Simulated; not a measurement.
# Strain response of TaRu

All numbers below come from DFT r2SCAN, scalar-relativistic, plane waves, PAW. Settings: 500 eV cutoff, 18×18×16 k-mesh, Gaussian smearing of 0.10 eV, no spin polarisation.

The relaxed crystal:

```xyz
2
Lattice="3.0434 0.0000 0.0000 0.0000 3.0434 0.0000 0.0000 0.0000 3.3936" Properties=species:S:1:pos:R:3 pbc="T T T"
Ta    1.5217    1.5217    1.6968
Ru    0.0000    0.0000    0.0000
```

Deformation: all cell vectors scaled alike, the atoms relaxed, all within the symmetry that the strain leaves. Energies are extrapolated to zero smearing. On this cell's mesh the reference holds a stress of up to 0.39 GPa.

Spin–orbit coupling is left out, which can shift energies with elements as heavy as these.

Give the structure at +4.5 %.

```xyz
2
Lattice="3.1803 0.0000 0.0000 0.0000 3.1803 0.0000 0.0000 0.0000 3.5463" Properties=species:S:1:pos:R:3 pbc="T T T"
Ta    1.5902    1.5902    1.7732
Ru    0.0000    0.0000    0.0000
```
Space group P4/mmm (123), 209.3 meV/atom over the relaxed crystal.

Cost: 7 runs of about 6.1 core-minutes in all, on Intel Xeon Platinum 8259CL (Skylake/Cascade Lake) (shared hosts).